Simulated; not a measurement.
# Bi2Pd: levels along high-symmetry lines

```
CELL_PARAMETERS angstrom
-1.68100 1.68100 6.49150
1.68100 -1.68100 6.49150
1.68100 1.68100 -6.49150
ATOMIC_POSITIONS crystal
Bi 0.36300 0.36300 0.00000
Bi 0.63700 0.63700 0.00000
Pd 0.00000 0.00000 0.00000
```

Atom numbers follow the list: Bi1, Bi2, Pd3.

The cell is COD entry 9012857, as deposited and not checked against the literature; nothing was relaxed.

Spin polarisation is left out, and whether a magnetic state lies lower isn't shown here.

No spin–orbit coupling, which matters for the heavy atoms here.

Method: DFT, PBE, all-electron LAPW, scalar-relativistic.

Numerical set-up: a Γ-centred 15×15×15 k mesh, Fermi–Dirac smearing of 0.08 eV, basis error target 1 meV/atom, no spin polarisation.

Points in fractions of the reciprocal vectors of this cell: Γ (0, 0, 0), X (0, 0, 0.5), P (0.25, 0.25, 0.25), N (0, 0.5, 0), M (0.5, 0.5, -0.5), S (0.267, 0.733, -0.267), S0 (-0.267, 0.267, 0.267). The path joins them by straight lines in the order Γ–X–P–N–Γ–M–S–S0–Γ; legs that retrace an earlier one aren't tabulated. Energies are in eV from the Fermi level.

(1) Metal or insulator at this level of theory?

(2) Tabulate bands 44 to 49, counted from the lowest band of the run, along the path.

## Answers

(1) No gap opens: metallic or semimetallic.

(2) 
```
k (1/Å)  point  band 44  band 45  band 46  band 47  band 48  band 49
   0.00      Γ    -2.55     1.68     2.50     2.50     3.15     3.15
   0.19           -2.64     1.12     1.57     2.09     2.50     3.04
   0.38           -2.80    -0.07     0.41     1.16     1.39     3.19
   0.57           -2.81    -1.17    -0.34     0.14     0.43     3.29
   0.76           -2.85    -1.50    -0.77    -0.69    -0.25     2.95
   0.94           -2.66    -1.44    -0.99    -0.68    -0.55     2.27
   1.13           -2.78    -1.82    -0.91    -0.18     0.43     1.57
   1.32      X    -2.86    -1.94    -0.99     0.45     1.02     1.08
   1.36           -2.86    -1.94    -0.97     0.42     1.02     1.08
   1.39           -2.86    -1.94    -0.92     0.36     1.02     1.08
   1.43           -2.87    -1.94    -0.83     0.26     1.02     1.07
   1.46           -2.87    -1.94    -0.73     0.14     1.02     1.07
   1.49           -2.88    -1.94    -0.60    -0.01     1.02     1.06
   1.53           -2.88    -1.94    -0.46    -0.16     1.02     1.06
   1.56      P    -2.88    -1.94    -0.31    -0.31     1.03     1.06
   1.70           -2.81    -1.93    -0.64    -0.28     1.17     1.23
   1.83           -2.47    -1.92    -1.21    -0.15     1.03     1.57
   1.96           -2.01    -1.88    -1.42     0.16     0.77     1.81
   2.10           -2.35    -1.82    -1.26     0.60     1.23     2.19
   2.23           -2.66    -1.78    -1.58     0.89     2.48     3.01
   2.36           -2.80    -1.98    -1.76     1.01     3.94     4.03
   2.50      N    -2.80    -2.19    -1.75     1.03     4.47     4.56
   2.64           -2.81    -2.42    -1.75     1.41     4.33     4.45
   2.77           -2.86    -2.66    -1.72     2.13     3.91     4.60
   2.91           -2.89    -2.25    -1.42     2.56     3.47     4.25
   3.05           -2.82    -1.39    -0.58     2.63     3.09     3.82
   3.19           -2.71    -0.07     0.59     2.61     2.78     3.46
   3.33           -2.60     1.24     1.75     2.57     2.79     3.23
   3.46      Γ    -2.55     1.68     2.50     2.50     3.15     3.15
   3.53           -2.55     1.46     2.38     2.38     3.29     3.29
   3.60           -2.55     0.93     2.17     2.17     3.57     3.57
   3.67           -2.55     0.28     1.96     1.96     3.88     3.88
   3.74           -2.55    -0.39     1.79     1.79     4.19     4.19
   3.81           -2.55    -1.01     1.66     1.66     4.45     4.45
   3.88           -2.55    -1.48     1.58     1.58     4.63     4.63
   3.95      M    -2.55    -1.67     1.55     1.55     4.69     4.69
   4.07           -2.52    -1.76     1.13     1.65     3.85     4.71
   4.20           -2.08    -2.06     0.38     1.94     2.39     4.75
   4.32           -2.60    -1.57    -0.15     0.95     2.37     4.76
   4.45           -2.94    -1.09    -0.43    -0.24     2.92     3.73
   4.57           -2.88    -1.59    -0.68    -0.16     2.99     3.54
   4.69           -2.73    -2.36    -1.04     0.54     2.70     4.16
   4.82      S    -2.80    -2.68    -1.45     1.32     2.88     4.66
   4.89           -2.80    -2.56    -1.52     1.30     3.17     4.61
   4.96           -2.80    -2.37    -1.63     1.15     3.77     4.58
   5.03           -2.80    -2.22    -1.73     1.05     4.36     4.56
   5.10           -2.80    -2.22    -1.73     1.05     4.36     4.56
   5.18           -2.80    -2.37    -1.63     1.15     3.77     4.58
   5.25           -2.80    -2.56    -1.52     1.30     3.17     4.61
   5.32     S0    -2.80    -2.68    -1.45     1.32     2.88     4.66
   5.46           -2.82    -2.80    -1.72     2.22     3.54     4.40
   5.60           -2.94    -2.84    -1.79     2.98     4.09     4.55
   5.75           -2.91    -2.53    -1.67     3.30     3.78     4.12
   5.89           -2.87    -1.41    -1.06     3.12     3.51     3.51
   6.03           -2.73    -0.01     0.17     2.83     2.98     3.31
   6.17           -2.60     1.26     1.61     2.62     2.80     3.19
   6.32      Γ    -2.55     1.68     2.50     2.50     3.15     3.15
```

The run behind this (3 atoms in its input) took 5.2 min on one thread of Intel Xeon Platinum 8259CL (Skylake/Cascade Lake). Launch command: `dft run input.yaml --threads 1 --pin off --max-ram 3072MiB --backend cpu --events-out ev --progress --plain --runs-dir out`. The host was shared, and the program was a development build.
